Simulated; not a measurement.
# ⁹¹Zr nuclear quadrupole resonance in CaZrS₃

Cell: a computed structure from the Materials Project (it need not be an observed phase), atoms as given.

```cif
data_CaZrS3
_symmetry_space_group_name_H-M 'Pnma'
_symmetry_Int_Tables_number 62
_cell_length_a 7.0823
_cell_length_b 9.6621
_cell_length_c 6.5877
_cell_angle_alpha 90.000
_cell_angle_beta 90.000
_cell_angle_gamma 90.000
loop_
_atom_site_label
_atom_site_type_symbol
_atom_site_symmetry_multiplicity
_atom_site_Wyckoff_symbol
_atom_site_fract_x
_atom_site_fract_y
_atom_site_fract_z
Ca Ca 4 c 0.0928 0.2500 0.0334
Zr Zr 4 b 0.0000 0.0000 0.5000
S9 S 8 d 0.1906 0.5641 0.8166
S17 S 4 c 0.9655 0.2500 0.6254
```

One atom of each set is listed.

The numbers come from a DFT calculation (PBE, plane waves and PAW, scalar-relativistic, 420 eV cutoff, Γ-centred 4×3×4 k-points, Fermi–Dirac smearing 0.02 eV).

⁹¹Zr: I = 5/2, Q = -176.0 mb (year-2017 value). Static lattice, zero field.

Question: Predict the zero-field ⁹¹Zr lines of each site.

Answer: For I = 5/2 and η = 0 the lines are 3|C_Q|/20 and twice that; η pulls their ratio below 2. At large η the states mix, and weaker lines appear at sums of the main ones; lines under 5 % of the strongest are left out.

```csv
site,atoms,V_zz (10²¹ V/m²),C_Q (MHz),η,line frequencies (MHz)
Zr,4,1.98,-8.45,0.74,"1.86, 2.33, 4.20"
```

Without spin–orbit coupling (the program notes it for Zr) the gradients can shift by some per cent, and by up to a factor of two, as the program warns.

Cost: the run behind this (20 atoms in its input) took 56 s of wall time on one thread of Intel Xeon Platinum 8375C (Ice Lake). The command was `dft run input.yaml --threads 1 --pin off --max-ram 2560MiB --backend cpu --events-out ev --progress --plain --runs-dir out`. The host was shared, so the time is rough. The program was a development build.
